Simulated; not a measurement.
Crystal: ZrTiN2.

```
Zr Ti N
1.0
     3.15874    0.00000    0.00000
     0.00000    3.15874    0.00000
     0.00000    0.00000    4.45966
Zr Ti N
1 1 2
Direct
  0.00000 0.00000 0.00000
  0.50000 0.50000 0.50000
  0.50000 0.50000 0.00000
  0.00000 0.00000 0.50000
```

The cell comes from a database or a generator and needn't be the stable form of this composition.

Base run:

| Property | Result |
| --- | --- |
| Program | unnamed code |
| Functional | PBEsol |
| Potentials or basis | built-in PAW |
| Cutoff | 420 eV (not typed: the program's choice for these potentials) |
| k mesh | 8 × 8 × 6 |
| Occupations | fermi-dirac, width 0.05 eV |
| Spin | no spin polarisation |
| Hubbard terms | Ti d U = 4 eV, Zr d U = 4 eV |

Its results: band gap on the k mesh none (metal or under the smearing width); pressure -4.5 GPa.

Q: The run is repeated on the same cell with these changes: hubbard terms from Ti d U = 4 eV, Zr d U = 4 eV to Ti d U = 2 eV, Zr d U = 2 eV. What comes out?

A: Band gap on the k mesh none (metal or under the smearing width); pressure -7.4 GPa.

Caveats: U without spin polarisation on a metal has little footing; the PAW data sets come from PBE, with cores solved anew for the run's functional, which leaves a small shift of forces and pressure; the density of states is complete only up to the lowest level of the last band computed.

Cost: of two timed runs behind this (inputs of 4 atoms), the shorter took 2.8 s of wall time and the longer 3.1 s, on 2 threads of AMD EPYC 9R45 (Zen 5). Launch command: `dft run input.yaml --threads 2 --pin off --max-ram 5632MiB --backend cpu --events-out ev --progress --plain --runs-dir out`. The hosts were shared, so the times are rough. The program was a development build.
